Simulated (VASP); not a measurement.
Runs of VASP 6.6.1 on LuBi. Symmetry: Fm-3m, No. 225, cubic system. Conventional cell: a = 6.204 Å, b = 6.204 Å, c = 6.204 Å, α = 90.00°, β = 90.00°, γ = 90.00°. Around Bi (site symmetry m-3m) lie 6 Lu at 3.10 Å. Around Lu (site symmetry m-3m) lie 6 Bi at 3.10 Å. The cell comes from a database or a generator and needn't be the stable form of this composition.

```tsv
task	level	potentials or basis	spin	cell	k mesh	smearing	other keys	gap on the mesh (eV)	pressure (GPa)
single point	LDA	VASP PAW PBE potentials, release 64 (Bi_d, Lu_3), 4f in core	SOC, no magnetisation	volume scaled by 0.8	6 × 6 × 6	fermi-dirac 0.02 eV	-	-	(a)
electrostatic potential	PW91+D3(BJ)	VASP PAW PBE potentials, release 64 (Bi_d, Lu_3), 4f in core	off	as given	8 × 8 × 8	tetrahedron	-	none	-0.8
single point	PBEsol	VASP PAW PBE potentials, release 64 (Bi_d, Lu)	off	as given	8 × 8 × 8	gaussian 0.1 eV	-	none	-1.1
band structure	PBEsol	VASP PAW PBE potentials, release 64 (Bi_d, Lu_3), 4f in core	off	as given	8 × 8 × 8	methfessel-paxton 0.2 eV	-	-	-2.2
```

Alike in all rows: cutoff (eV) 520.

Fill in the values left out.

(a) 14.1.

Caveats: the PAW data sets were made with another functional, which shifts forces and pressure a little; spin-orbit coupling is left out, which moves the levels of the heavy elements (some runs); pairwise dispersion overbinds metals, which lowers pressure and volume (some runs); tetrahedron occupations give inexact forces and stress in metals (some runs).

A k mesh can miss the band edges, and rows without SOC leave out spin-orbit coupling on Bi, Lu.

A gap of «none» marks a metal or a gap under the smearing width.

The runs don't all hold the same shells in valence.

Cost: 4 timed runs behind this (inputs of 2 atoms) took 38 s to 3.7 min of wall time each, on one MPI rank of Intel Xeon Platinum 8375C (Ice Lake). Among them: LDA single point with spin-orbit coupling, 90 s; PBEsol single point, 2.6 min; PBEsol band structure, 3.7 min. Launch command of the longest: `mpirun -np 1 vasp_std > vasp.out`. The times give a sense of scale, and aren't a controlled comparison. The hosts were shared with other jobs.
